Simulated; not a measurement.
## Two inputs for Cs2HgBr4

This input was run with an electronic-structure code:

```yaml
crystal:
  lattice:
    - [7.873, 0.0, 0.0]
    - [0.0, 10.231, 0.0]
    - [-7.873, 0.0, 13.906]
  atoms:
    - { symbol: Cs, position: [0.8436, 0.1186, 0.102] }
    - { symbol: Cs, position: [0.1564, 0.6186, 0.398] }
    - { symbol: Cs, position: [0.1564, 0.8814, 0.898] }
    - { symbol: Cs, position: [0.8436, 0.3814, 0.602] }
    - { symbol: Cs, position: [0.4121, 0.9841, 0.6718] }
    - { symbol: Cs, position: [0.5879, 0.4841, 0.8282] }
    - { symbol: Cs, position: [0.5879, 0.0159, 0.3282] }
    - { symbol: Cs, position: [0.4121, 0.5159, 0.1718] }
    - { symbol: Hg, position: [0.1772, 0.221, 0.4245] }
    - { symbol: Hg, position: [0.8228, 0.721, 0.0755] }
    - { symbol: Hg, position: [0.8228, 0.779, 0.5755] }
    - { symbol: Hg, position: [0.1772, 0.279, 0.9245] }
    - { symbol: Br, position: [0.1553, 0.9722, 0.4103] }
    - { symbol: Br, position: [0.8447, 0.4722, 0.0897] }
    - { symbol: Br, position: [0.8447, 0.0278, 0.5897] }
    - { symbol: Br, position: [0.1553, 0.5278, 0.9103] }
    - { symbol: Br, position: [0.3072, 0.3242, 0.593] }
    - { symbol: Br, position: [0.6928, 0.8242, 0.907] }
    - { symbol: Br, position: [0.6928, 0.6758, 0.407] }
    - { symbol: Br, position: [0.3072, 0.1758, 0.093] }
    - { symbol: Br, position: [0.3949, 0.3246, 0.3616] }
    - { symbol: Br, position: [0.6051, 0.8246, 0.1384] }
    - { symbol: Br, position: [0.6051, 0.6754, 0.6384] }
    - { symbol: Br, position: [0.3949, 0.1754, 0.8616] }
    - { symbol: Br, position: [0.8293, 0.3143, 0.3183] }
    - { symbol: Br, position: [0.1707, 0.8143, 0.1817] }
    - { symbol: Br, position: [0.1707, 0.6857, 0.6817] }
    - { symbol: Br, position: [0.8293, 0.1857, 0.8183] }
kpoints:
  mp_grid: { grid: [4, 3, 2] }
scf:
  occupations: { method: fermi_dirac, width: 0.02 }
hamiltonian:
  xc: pbe
  pseudopotentials: { kind: paw }
output:
  forces: true
  stress: true
  populations: true
  efg:
    quadrupole_moments_barn: { Cs: -0.00343, Hg: 0.387, Br: 0.2579 }
    contact_densities: true
total_charge: 1
```

```sh
dft run input.yaml --threads 4 --pin off --max-ram 8192MiB --backend cpu --events-out ev --progress --plain --runs-dir out
```

It converged. Of its output the block on the nuclei alone is shown, without the SCF iterations, energies, forces and stress (one atom of each set):

```
--- PAW observables at the nuclei: V_zz in 10²¹ V/m², potentials from the cell's mean, atoms counted from 1 ---
  atom   1  Cs V_zz =    +2.035536   η = 0.2274   by run symmetry: allowed   C_q = -0.1688 MHz
            electrostatic potential = -9372.574474 V   contact ρ = 1900600.126978 e/Å³
  atom   5  Cs V_zz =    -3.497917   η = 0.8468   by run symmetry: allowed   C_q = +0.2901 MHz
            electrostatic potential = -9372.922927 V   contact ρ = 1900602.142091 e/Å³
  atom   9  Hg V_zz =    -7.432946   η = 0.4258   by run symmetry: allowed   C_q = -69.5547 MHz
            electrostatic potential = -16784.188172 V   contact ρ = 14129055.654330 e/Å³
  atom  13  Br V_zz =   +32.443151   η = 0.1138   by run symmetry: allowed   C_q = +202.3153 MHz
            electrostatic potential = -4906.113973 V   contact ρ = 293241.988719 e/Å³
  atom  17  Br V_zz =   +31.352492   η = 0.0931   by run symmetry: allowed   C_q = +195.5140 MHz
            electrostatic potential = -4906.205335 V   contact ρ = 293241.890221 e/Å³
  atom  21  Br V_zz =   +34.110491   η = 0.0797   by run symmetry: allowed   C_q = +212.7128 MHz
            electrostatic potential = -4906.106269 V   contact ρ = 293242.948569 e/Å³
  atom  25  Br V_zz =   +28.509266   η = 0.2147   by run symmetry: allowed   C_q = +177.7836 MHz
            electrostatic potential = -4906.144053 V   contact ρ = 293243.047595 e/Å³
```

**Question.** Can these gradients be trusted, and how do they compare with a run on standard settings?

**Answer.** Only as results of these settings. Against the standard input the change is `total_charge`: not typed → 1. A site carries the number of its first atom; V_zz in 10²¹ V/m².

| site | V_zz standard | η standard | V_zz here | η here |
| --- | --- | --- | --- | --- |
| Cs1 | 2.15 | 0.25 | 2.04 | 0.23 |
| Cs5 | -3.68 | 0.83 | -3.50 | 0.85 |
| Hg | -5.15 | 0.28 | -7.43 | 0.43 |
| Br13 | 33.4 | 0.03 | 32.4 | 0.11 |
| Br17 | 29.6 | 0.04 | 31.4 | 0.09 |
| Br21 | 27.9 | 0.05 | 34.1 | 0.08 |
| Br25 | 28.4 | 0.14 | 28.5 | 0.21 |

The largest change of V_zz is on Br21, from 27.9 to 34.1. In per cent, |V_zz| changes by -5 on Cs, +44 on Hg, -3 to +22 on Br (all sites that start above 2). On Br25 V_xx and V_yy change places (or their axes turn by over 50°), so the two values of η hide a larger change. The changed cell holds a charge of +1 on a uniform background, so it isn't the neutral crystal. It has an odd number of electrons and no spin polarisation, so the extra carrier is shared by both spins and spread out, where a real one carries spin and can localise. The gap no longer holds the Fermi energy in the changed run, so its gradients also hang on the k-mesh and the smearing. SCF iterations: 7 and 12.

On the reference run: The largest force is 0.5 eV/Å, so the atoms aren't at the calculated equilibrium and relaxing them would move these values. Spin–orbit coupling is left out, which by the program's warning shifts gradients at and beside heavy atoms such as Hg by some per cent, and by up to a factor of two.

Time and hardware: of two timed runs behind this (inputs of 28 atoms), the shorter took 57 s of wall time and the longer 67 s, on 4 threads of Arm Neoverse V2. The hosts were shared, and the program was a development build.
